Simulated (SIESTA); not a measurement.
HgS in SIESTA: the effect of functional

Crystal: HgS.

```
CELL_PARAMETERS angstrom
4.14500 0.00000 0.00000
-2.07250 3.58968 0.00000
0.00000 0.00000 9.49600
ATOMIC_POSITIONS crystal
Hg 0.28020 0.28020 0.00000
Hg 0.00000 0.71980 0.33333
Hg 0.71980 0.00000 0.66667
S 0.51110 0.51110 0.50000
S 0.00000 0.48890 0.83333
S 0.48890 0.00000 0.16667
```

Measurements of this composition are mostly on another form, of space group No. 152.

Alike in all runs:

| Property | Result |
| --- | --- |
| Program | SIESTA 5.4.2 |
| Task | band structure |
| Basis | DZP (energy shift 0.003 Ry; two zetas on semicore shells) |
| Grid cutoff | 800 Ry |
| Energy shift | 0.003 Ry |
| k mesh | 8 × 8 × 3 |
| Occupations | fermi-dirac, width 0.05 eV |
| Spin | no spin polarisation |

Q: One run gave: gap on the mesh 1.44 eV; pressure 9.1 GPa; largest force 1.17 eV/Å. Which functional did it use?
A. AM05
B. vdW-DF-cx
C. BLYP

A: C.

```csv
functional,potentials or basis,gap on the mesh (eV),pressure (GPa),largest force (eV/Å)
AM05,PseudoDojo 0.4 standard (PBEsol files),1.42,1.1,0.70
BLYP,PseudoDojo 0.4 standard (PBE files),1.44,9.1,1.17
vdW-DF-cx,PseudoDojo 0.4 standard (PBE files),1.41,1.6,0.93
```

Caveats: short orbitals over semicore shells can move pressures by several GPa; the valence orbitals were made in a potential fitted to the semicore shell under them, which widens gaps by tenths of an eV or more; the potentials were made for another functional, which shifts forces and pressure; spin-orbit coupling is left out, which moves the levels of the heavy elements; the basis of atomic orbitals isn't converged, which shifts pressures, moduli and gaps.

Wall-clock times with 6 atoms in the input: AM05 band structure, 1.9 min; BLYP band structure, 2 min; vdW-DF-cx band structure, 6.3 min. They ran on one thread of Intel Xeon at 2.5 GHz (Skylake/Cascade Lake). Launch command of the longest: `siesta HgS.fdf > HgS.out 2>&1`. This isn't a like-for-like benchmark. The hosts were shared, so the times are rough.
